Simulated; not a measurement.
## Relaxing Ta4C3

Theory: DFT PBE, scalar-relativistic, plane waves, PAW. Cutoff 420 eV, Γ-centred k mesh, Gaussian smearing, no spin polarisation in the final step.

A relaxed cell is given with its space group left out.

```yaml
crystal:
  lattice:
    - [4.43933, 0.00000, 0.00000]
    - [0.00000, 4.43933, 0.00000]
    - [0.00000, 0.00000, 4.43933]
  atoms:
    - { symbol: Ta, position: [0.00000, 0.50000, 0.50000] }
    - { symbol: Ta, position: [0.50000, 0.00000, 0.50000] }
    - { symbol: Ta, position: [0.50000, 0.50000, 0.00000] }
    - { symbol: Ta, position: [0.00000, 0.00000, 0.00000] }
    - { symbol: C, position: [0.50000, 0.00000, 0.00000] }
    - { symbol: C, position: [0.00000, 0.50000, 0.00000] }
    - { symbol: C, position: [0.00000, 0.00000, 0.50000] }
```

Energies over the elements count from the elements' standard structures at the same level, with no empirical corrections.

What space group does it have?

Pm-3m (No. 221). Conventional cell: a = 4.439 Å. Ta on Wyckoff site c (3 atoms of the primitive cell) is coordinated by 4 C at 2.22 Å; around Ta on Wyckoff site a (1 atom of the primitive cell) lie 6 C at 2.22 Å; around C lie 6 Ta at 2.22 Å.

How far does it lie from the elements in energy?

-0.46 eV/atom.

Is it a metal?

Yes, bands cross the Fermi level on the 8×8×8 mesh.

The final run used a 8×8×8 mesh on its 7-atom cell and 0.10 eV smearing. The k mesh leaves about 4 meV/atom of noise in metals. Spin–orbit coupling is left out.

Cost: 2 runs of about 0.72 core-minutes in all, on Intel Xeon Platinum 8259CL (Skylake/Cascade Lake) (shared hosts).